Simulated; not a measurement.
**Ta₂Se: competing structures**

The calculation used DFT r2SCAN, scalar-relativistic, plane waves, PAW. Settings: cutoff 500 eV, Γ-centred meshes no coarser than 0.19 Å⁻¹ for metals and 0.3 Å⁻¹ for insulators (2π included), Gaussian smearing.

Temperature and zero-point effects are left out. Only the structures computed here compete, so a lower one can exist. The k mesh leaves about 4 meV/atom of noise in metals. Weakly bound directions are ill-defined at this level, which has no dispersion term (Ta2Se P4/nmm). Spin–orbit coupling is left out. No run is spin-polarised.

```csv
#,started from,space group,atoms,V (Å³/atom),ΔE (meV/atom),gap on mesh (eV)
1,database cell,P4/nmm (No. 129),6,19.5,0,0.00
2,"anti-CaC2 type, changed",I4/mmm (No. 139),3,17.5,653,0.00
3,anti-fluorite type,Fm-3m (No. 225),3,18.9,1088,0.00
```

The lowest structure: Space group P4/nmm (No. 129), tetragonal, a = 3.377 Å, c = 10.252 Å. Around Ta on Wyckoff site c (2 atoms of the primitive cell) lie 4 Se at 2.68 Å, 4 Ta at 2.89 Å, 1 Ta at 3.15 Å and 4 Ta at 3.38 Å; Ta on Wyckoff site c (2 atoms of the primitive cell) has 8 Ta at 2.83–2.89 Å, 1 Se at 2.84 Å, 1 Ta at 3.15 Å and 4 Ta at 3.38 Å; Se is coordinated by 4 Ta at 2.68 Å and 1 Ta at 2.84 Å. Its energy against the elements is -0.53 eV/atom. Energies over the elements count from the lowest elemental structures computed at the same level, with no empirical corrections.

```xyz
6
Lattice="3.3771 0.0000 0.0000 0.0000 3.3771 0.0000 0.0000 0.0000 10.2516" Properties=species:S:1:pos:R:3 pbc="T T T"
Ta    1.6886    0.0000    7.8623
Ta    0.0000    1.6886    2.3893
Ta    1.6886    0.0000    0.7622
Ta    0.0000    1.6886    9.4894
Se    1.6886    0.0000    3.6049
Se    0.0000    1.6886    6.6467
```

The second: Space group I4/mmm (No. 139), tetragonal, a = 3.403 Å, c = 9.079 Å. Ta has 4 Se at 2.83 Å, 5 Ta at 2.87–2.98 Å, 1 Se at 3.05 Å and 4 Ta at 3.40 Å; around Se lie 8 Ta at 2.83 Å, 2 Ta at 3.05 Å and 4 Se at 3.40 Å.

Cost: 8 of the runs behind this took 8.1 s to 7.8 min of wall time each (median 69 s), on 1 to 2 threads of Arm Neoverse V1 or Intel Xeon Platinum 8488C (Sapphire Rapids), where recorded. Launch command of the longest: `dft run input.yaml --threads 1 --pin off --max-ram 2560MiB --backend cpu --events-out ev --progress --plain --runs-dir out`. Some hosts were shared, and the program was a development build.
